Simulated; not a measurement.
Input of a run:

Contents of input.yaml:

```yaml
crystal:
  lattice:
    - [3.798949, 0.0, 0.0]
    - [0.0, 1.806697, 2.139481]
    - [0.0, -1.806697, 2.139481]
  atoms:
    - { symbol: Ti, position: [0.0, 0.044836, 0.044836] }
    - { symbol: Si, position: [0.5, 0.556664, 0.556664] }
hamiltonian:
  xc: pbesol
  pseudopotentials: { kind: paw }
  dispersion: d3bj
kpoints:
  mp_grid: { grid: [7, 10, 10] }
scf:
  occupations: { method: fermi_dirac, width: 0.05 }
output:
  forces: true
  stress: true
  eigenvalues: true
  write_density: true
  write_potential: true
  elf: true
  volumetric_format: npy
relax:
  f_tol: 0.01
  max_steps: 40
  cell: { stress_tol: 0.05 }
```

Potentials or basis: built-in PAW.

Run with:

```console
$ dft run input.yaml --threads 2 --pin off --max-ram 5632MiB --backend cpu --events-out ev --progress --plain --runs-dir out
```

Q: What does it give for the space group after relaxing (to 0.05 Å)?

A: Cmmm (No. 65).

Q: What does it give for the relaxed volume?

A: 13.50 Å³/atom.

Q: What does it give for the band gap on the k mesh?

A: None (metal or under the smearing width).

Q: Estimate the relaxed cell.

A: a = 3.768 Å, b = 2.688 Å, c = 2.688 Å, α = 82.71°, β = 90.00°, γ = 90.00°.

The path:
```csv
step,energy change (eV),largest force (eV/Å),volume (Å³)
1,0.0000,0.0422,29.37
2,-0.0809,0.0480,26.69
3,-0.0865,0.0331,27.01
4,-0.0874,0.0198,27.01
5,-0.0875,0.0062,26.98
6,-0.0876,0.0002,27.00
7,-0.0873,0.0002,27.00
```

Caveat: the plane-wave basis is chosen anew once the cell has moved, so the energies of steps on either side of that aren't comparable; pairwise dispersion overbinds metals, which lowers pressure and volume; the PAW data sets come from PBE, with cores solved anew for the run's functional, which leaves a small shift of forces and pressure.

Cost: the PBEsol+D3(BJ) cell relaxation behind this (2 atoms in its input) took 20 s on 2 threads of Arm Neoverse V2, with a peak memory of 0.37 GiB. The host was shared, and the program was a development build.
